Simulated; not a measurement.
GdBi under changes of volume

One of the cells (32.589 Å³/atom); the others are scaled copies at fixed shape and fractional positions:

```
Bi Gd
1.0
     0.00000    3.19415    3.19415
     3.19415    0.00000    3.19415
     3.19415    3.19415    0.00000
Bi Gd
1 1
Direct
  0.50000 0.50000 0.50000
  0.00000 0.00000 0.00000
```

The cell is a database's computed one.

| Quantity | Value |
| --- | --- |
| Program | unnamed code |
| Functional | PBEsol |
| Potentials or basis | built-in PAW |
| Cutoff | 420 eV (not typed: the program's choice for these potentials) |
| k mesh | 7 × 7 × 7 |
| Occupations | fermi-dirac, width 0.05 eV |
| Spin | collinear spin, ferromagnetic start |
| Starting moments | [0.0, 7.0] μB |

```csv
volume (Å³/atom),energy over the lowest point (meV/atom),pressure (GPa)
30.633,?,?
31.285,0.00,-0.1
31.937,2.83,-1.2
32.589,9.85,-2.2
33.240,20.60,-3.0
33.892,34.67,-3.8
34.544,51.70,-4.5
```

Task: What does the run at 30.633 Å³/atom give?

Result: Energy over the lowest point 1.80 meV/atom; pressure 1.1 GPa.

Worked out: A Birch-Murnaghan fit of order 3 (a polynomial in V^(-2/3)) to the other rows has its minimum at 31.21 Å³/atom, just outside them, with B0 = V·E''(V) = 56 GPa and B' = 4.6. It gives 1.90 meV/atom at 30.633 Å³/atom, against the run's 1.80, and -dE/dV = 1.1 GPa, against 1.1.

Energies are extrapolated to zero smearing.

Caveats: without U or exact exchange the f levels are misplaced, which can close gaps and shift moments and volumes; the PAW data sets come from PBE, with cores solved anew for the run's functional, which leaves a small shift of forces and pressure.

Cost: 7 timed runs behind this (PBEsol single point; inputs of 2 atoms) took 3.7 to 4.9 s of wall time each (median 3.9 s), on 2 threads of Arm Neoverse V1. Launch command: `dft run input.yaml --threads 2 --pin off --max-ram 5632MiB --backend cpu --events-out ev --progress --plain --runs-dir out`. The hosts were shared with other jobs. The program was a development build.
